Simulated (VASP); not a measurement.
# AgBr (Fm-3m) in VASP: notebook, part 2 of 2

VASP 6.6.1.

### Step 4. Single point, r2SCAN+D4, spin-orbit coupling, no magnetisation (volume scaled by 1.04)

INCAR reads:

```
SYSTEM = AgBr
PREC = Accurate ; ENCUT = 520
EDIFF = 1E-6 ; ISMEAR = -1
SIGMA = 0.02 ; LREAL = .FALSE.
LASPH = .TRUE. ; NELM = 60
ALGO = Normal ; ISIF = 2
LWAVE = .FALSE. ; LCHARG = .TRUE.
LNONCOLLINEAR = .TRUE. ; MAGMOM = 0 0 0 0 0 0
LORBIT = 11 ; LSORBIT = .TRUE.
GGA_COMPAT = .FALSE. ; LMAXMIX = 4
METAGGA = R2SCAN ; LMIXTAU = .TRUE.
IVDW = 13 ; VDW_S6 = 1.0
VDW_S8 = 0.6018749 ; VDW_A1 = 0.51559235
VDW_A2 = 5.77342911 ; LVHAR = .TRUE.
NBANDS = 30
```

KPOINTS reads:

```
Automatic mesh
0
G
  6 6 6
  0 0 0
```

POSCAR reads:

```
AgBr
4.1124
    0.000000000000      0.707110072683      0.707110072683
    0.707110072683      0.000000000000      0.707110072683
    0.707110072683      0.707110072683      0.000000000000
Ag Br
1 1
Direct
    0.0000000000      0.0000000000      0.0000000000
    0.5000000000      0.5000000000      0.5000000000
```

Potentials or basis: VASP PAW PBE potentials, release 64 (Ag, Br).

Started as:

```console
$ cat potpaw_PBE.64/Ag/POTCAR potpaw_PBE.64/Br/POTCAR > POTCAR
$ mpirun -np 1 vasp_ncl > vasp.out
```

OUTCAR:

```text
SYSTEM = AgBr
   PREC = Accurate
   ENCUT = 520
   EDIFF = 1E-6
   ISMEAR = -1
   LREAL = .FALSE.
   LASPH = .TRUE.
   NELM = 60
   ISIF = 2
   LNONCOLLINEAR = .TRUE.
   LORBIT = 11
   LSORBIT = .TRUE.
   METAGGA = R2SCAN
   IVDW = 13

 ion  position               nearest neighbor table
   1  0.000  0.000  0.000-   2 2.91   2 2.91   2 2.91   2 2.91   2 2.91   2 2.91
   2  0.500  0.500  0.500-   1 2.91   1 2.91   1 2.91   1 2.91   1 2.91   1 2.91

  LATTYP: Found a face centered cubic cell.
 ALAT       =     5.8158389258

  Lattice vectors:

 A1 = (   0.0000000000,   2.9079194629,   2.9079194629)
 A2 = (   2.9079194629,   0.0000000000,   2.9079194629)
 A3 = (   2.9079194629,   2.9079194629,   0.0000000000)

Analysis of symmetry for initial positions (statically):
=====================================================================
 Subroutine PRICEL returns:
 Original cell was already a primitive cell.

 Routine SETGRP: Setting up the symmetry group for a
 face centered cubic supercell.

 Subroutine GETGRP returns: Found 48 space group operations
 (whereof 48 operations were pure point group operations)
 out of a pool of 48 trial point group operations.

The static configuration has the point symmetry O_h .

Analysis of symmetry for dynamics (positions and initial velocities):
=====================================================================
 Subroutine PRICEL returns:
 Original cell was already a primitive cell.

 Routine SETGRP: Setting up the symmetry group for a
 face centered cubic supercell.

 Subroutine GETGRP returns: Found 48 space group operations
 (whereof 48 operations were pure point group operations)
 out of a pool of 48 trial point group operations.

The dynamic configuration has the point symmetry O_h .

Analysis of structural, dynamic, and magnetic symmetry:
=====================================================================
 Subroutine PRICEL returns:
 Original cell was already a primitive cell.

 Routine SETGRP: Setting up the symmetry group for a
 face centered cubic supercell.

 Subroutine GETGRP returns: Found 48 space group operations
 (whereof 48 operations were pure point group operations)
 out of a pool of 48 trial point group operations.

The overall configuration has the point symmetry O_h .

 Subroutine INISYM returns: Found 48 space group operations
 (whereof 48 operations are pure point group operations),
 and found     1 'primitive' translations

----------------------------------------------------------------------------------------

                                     Primitive cell

  volume of cell :      49.1787

  direct lattice vectors                    reciprocal lattice vectors
     0.000000000  2.907919463  2.907919463    -0.171944239  0.171944239  0.171944239
     2.907919463  0.000000000  2.907919463     0.171944239 -0.171944239  0.171944239
     2.907919463  2.907919463  0.000000000     0.171944239  0.171944239 -0.171944239

  length of vectors
     4.112419143  4.112419143  4.112419143     0.297816159  0.297816159  0.297816159

  position of ions in fractional coordinates (direct lattice)
     0.000000000  0.000000000  0.000000000
[... 122 lines left out ...]

 E-fermi :   3.3473     XC(G=0): -10.1603

 val. band max:        2.9231646912   @ k =   0.5000   0.0000   0.0000
 cond. band min:       4.0891011628   @ k =   0.0000   0.0000   0.0000
 fundamental gap:      1.1659364716
 Fermi energy:         3.3472862531

 k-point     1 :       0.0000    0.0000    0.0000
  band No.  band energies     occupation
      1     -12.5073      1.00000
      2     -12.5073      1.00000
      3      -0.0972      1.00000
      4      -0.0972      1.00000
      5      -0.0972      1.00000
      6      -0.0972      1.00000
[... 517 lines left out ...]
     29      17.1449      0.00000
     30      17.1449      0.00000

------------------------ aborting loop because EDIFF is reached ----------------------------------------

  DFT-D4 for vdW energy calculation

  Edisp (eV):   -0.25693

  FORCE on cell =-STRESS in cart. coord.  units (eV):
  Direction    XX          YY          ZZ          XY          YZ          ZX
  --------------------------------------------------------------------------------------
  -------------------------------------------------------------------------------------
  Total      -0.46606    -0.46606    -0.46606     0.00000     0.00000     0.00000
  in kB     -15.18375   -15.18375   -15.18375     0.00000     0.00000     0.00000
  external pressure =      -15.18 kB  Pullay stress =        0.00 kB

 VOLUME and BASIS-vectors are now :
 -----------------------------------------------------------------------------
  energy-cutoff  :      520.00
  volume of cell :       49.18
      direct lattice vectors                 reciprocal lattice vectors
     0.000000000  2.907919463  2.907919463    -0.171944239  0.171944239  0.171944239
     2.907919463  0.000000000  2.907919463     0.171944239 -0.171944239  0.171944239
     2.907919463  2.907919463  0.000000000     0.171944239  0.171944239 -0.171944239

 POSITION                                       TOTAL-FORCE (eV/Angst)
 -----------------------------------------------------------------------------------
      0.00000      0.00000      0.00000         0.000000      0.000000     -0.000000
      2.90792      2.90792      2.90792         0.000000      0.000000      0.000000
 -----------------------------------------------------------------------------------
    total drift:                                0.000000     -0.000000     -0.000000

  FREE ENERGIE OF THE ION-ELECTRON SYSTEM (eV)
  ---------------------------------------------------
  free  energy   TOTEN  =       -35.8138047664 eV

  energy  without entropy=      -35.8138047664  energy(sigma->0) =      -35.81380477

 Spin-Orbit-Coupling matrix elements

 Ion:    1  E_soc:     -0.0367264
 l=   1
     0.0000000    -0.0008653    -0.0008653
    -0.0008653     0.0000000    -0.0008653
    -0.0008653    -0.0008653     0.0000000
 l=   2
     0.0000000    -0.0010561     0.0000000    -0.0010561    -0.0041996
    -0.0010561     0.0000000    -0.0031497    -0.0010561    -0.0010499
     0.0000000    -0.0031497     0.0000000    -0.0031497     0.0000000
    -0.0010561    -0.0010561    -0.0031497     0.0000000    -0.0010499
    -0.0041996    -0.0010499     0.0000000    -0.0010499     0.0000000
 l=   3
     0.0000000     0.0000000     0.0000000     0.0000000     0.0000000     0.0000000     0.0000000
     0.0000000     0.0000000     0.0000000     0.0000000     0.0000000     0.0000000     0.0000000
     0.0000000     0.0000000     0.0000000     0.0000000     0.0000000     0.0000000     0.0000000
     0.0000000     0.0000000     0.0000000     0.0000000     0.0000000     0.0000000     0.0000000
     0.0000000     0.0000000     0.0000000     0.0000000     0.0000000     0.0000000     0.0000000
     0.0000000     0.0000000     0.0000000     0.0000000     0.0000000     0.0000000     0.0000000
     0.0000000     0.0000000     0.0000000     0.0000000     0.0000000     0.0000000     0.0000000

 Ion:    2  E_soc:     -0.0533559
 l=   1
     0.0000000    -0.0088816    -0.0088816
    -0.0088816     0.0000000    -0.0088816
    -0.0088816    -0.0088816     0.0000000
 l=   2
     0.0000000     0.0000003     0.0000000     0.0000003    -0.0000113
     0.0000003     0.0000000    -0.0000085     0.0000003    -0.0000028
     0.0000000    -0.0000085     0.0000000    -0.0000085     0.0000000
     0.0000003     0.0000003    -0.0000085     0.0000000    -0.0000028
    -0.0000113    -0.0000028     0.0000000    -0.0000028     0.0000000
 l=   3
     0.0000000     0.0000000     0.0000000     0.0000000     0.0000000     0.0000000     0.0000000
     0.0000000     0.0000000     0.0000000     0.0000000     0.0000000     0.0000000     0.0000000
     0.0000000     0.0000000     0.0000000     0.0000000     0.0000000     0.0000000     0.0000000
     0.0000000     0.0000000     0.0000000     0.0000000     0.0000000     0.0000000     0.0000000
     0.0000000     0.0000000     0.0000000     0.0000000     0.0000000     0.0000000     0.0000000
     0.0000000     0.0000000     0.0000000     0.0000000     0.0000000     0.0000000     0.0000000
     0.0000000     0.0000000     0.0000000     0.0000000     0.0000000     0.0000000     0.0000000

 total charge

# of ion       s       p       d       tot
------------------------------------------
    1        0.207   0.132   9.375   9.714
    2        1.610   3.246   0.022   4.878
--------------------------------------------------
tot          1.817   3.378   9.398  14.593

 magnetization (x)

# of ion       s       p       d       tot
------------------------------------------
    1       -0.000  -0.000  -0.000  -0.000
    2       -0.000  -0.000   0.000  -0.000
--------------------------------------------------
tot         -0.000  -0.000  -0.000  -0.000

 magnetization (y)

# of ion       s       p       d       tot
------------------------------------------
    1       -0.000  -0.000  -0.000  -0.000
    2        0.000   0.000   0.000   0.000
--------------------------------------------------
tot         -0.000   0.000  -0.000  -0.000

 magnetization (z)

# of ion       s       p       d       tot
------------------------------------------
    1       -0.000   0.000   0.000   0.000
    2       -0.000   0.000   0.000   0.000
--------------------------------------------------
tot         -0.000   0.000   0.000   0.000
```

Wall time 5 min (1 thread of Intel Xeon Platinum 8488C (Sapphire Rapids), shared host); peak memory 0.37 GiB.

What came out:

```
Free energy                                           : -35.8138 eV
Pressure                                              : -1.5 GPa
Valence electrons inside the program's atomic spheres : Ag 9.71; Br 4.88
Dispersion energy per atom                            : -0.128 eV
```

Caveat: the PAW data sets were made with another functional, which shifts forces and pressure a little.

### Step 5. The reference run

An earlier run on the cell as given: functional PBE; potentials or basis VASP PAW PBE potentials, release 64 (Ag, Br); cutoff 520 eV; k mesh 8 × 8 × 8; occupations fermi-dirac, width 0.05 eV; no spin polarisation.

- Pressure: 2.3 GPa
- Band gap on the k mesh: 0.67 eV, indirect (least direct gap 2.61 eV)

### Step 6. The runs side by side

| task | level | spin | cell | k mesh | smearing | gap on the mesh (eV) | pressure (GPa) |
| --- | --- | --- | --- | --- | --- | --- | --- |
| atomic charges | PBE+MBD-FI | off | as given | 8 × 8 × 8 | gaussian 0.01 eV | 0.67 | 0.8 |
| single point | r2SCAN+D4 | SOC, no magnetisation | volume scaled by 1.04 | 6 × 6 × 6 | fermi-dirac 0.02 eV | - | -1.5 |
| single point | PBE | off | as given | 8 × 8 × 8 | fermi-dirac 0.05 eV | 0.67 | 2.3 |

Alike in all rows: potentials or basis VASP PAW PBE potentials, release 64 (Ag, Br); cutoff (eV) 520.

Caveats: the PAW data sets were made with another functional, which shifts forces and pressure a little (some runs).

Absolute energies hang on the potentials; compare differences alone.
